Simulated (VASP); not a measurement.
Here is a VASP 6.6.1 calculation.

File INCAR:

```
PREC = Accurate
ENCUT = 520
EDIFF = 1E-6
ISMEAR = 1
SIGMA = 0.1
LREAL = F
LASPH = T
NELM = 150
ALGO = Normal
ISIF = 2
LWAVE = F
LCHARG = F
ISPIN = 2
MAGMOM = 0 4 0 0 0
LORBIT = 11
LMAXMIX = 4
GGA = PE
NBANDS = 32
```

Contents of KPOINTS:

```
Automatic mesh
0
Gamma
  5 5 5
```

Contents of POSCAR:

```
BaMnO3
1.0
    4.0333130000      0.0000000000      0.0000000000
    0.0000000000      4.0333130000      0.0000000000
    0.0000000000      0.0000000000      4.0333130000
Ba Mn O
1 1 3
Direct
    0.5000000000      0.5000000000      0.5000000000
    0.0000000000      0.0000000000      0.0000000000
    0.5000000000      0.0000000000      0.0000000000
    0.0000000000      0.5000000000      0.0000000000
    0.0000000000      0.0000000000      0.5000000000
```

Potentials or basis: VASP PAW PBE potentials, release 64 (Ba_sv, Mn_pv, O).

Run with:

```bash
$ cat potpaw_PBE.64/Ba_sv/POTCAR potpaw_PBE.64/Mn_pv/POTCAR potpaw_PBE.64/O/POTCAR > POTCAR
$ mpirun -np 1 vasp_std > vasp.out
```

Task: Predict the pressure.

Result: -7.6 GPa.

Task: What does it give for the band gap on the k mesh?

Result: None (metal or under the smearing width).

Caveat: a cell with one magnetic atom can't hold antiferromagnetic order, which such compounds often take; semilocal functionals often make such compounds metallic where correlation or magnetic order opens a gap, which also shifts bond lengths. With open d or f shells a metallic result of PBE can be an artefact of self-interaction; +U or a hybrid may open a gap.

Timing: the PBE single point behind this (5 atoms in its input) needed 46 s on one MPI rank of Intel Xeon Platinum 8375C (Ice Lake). The host was shared with other jobs.
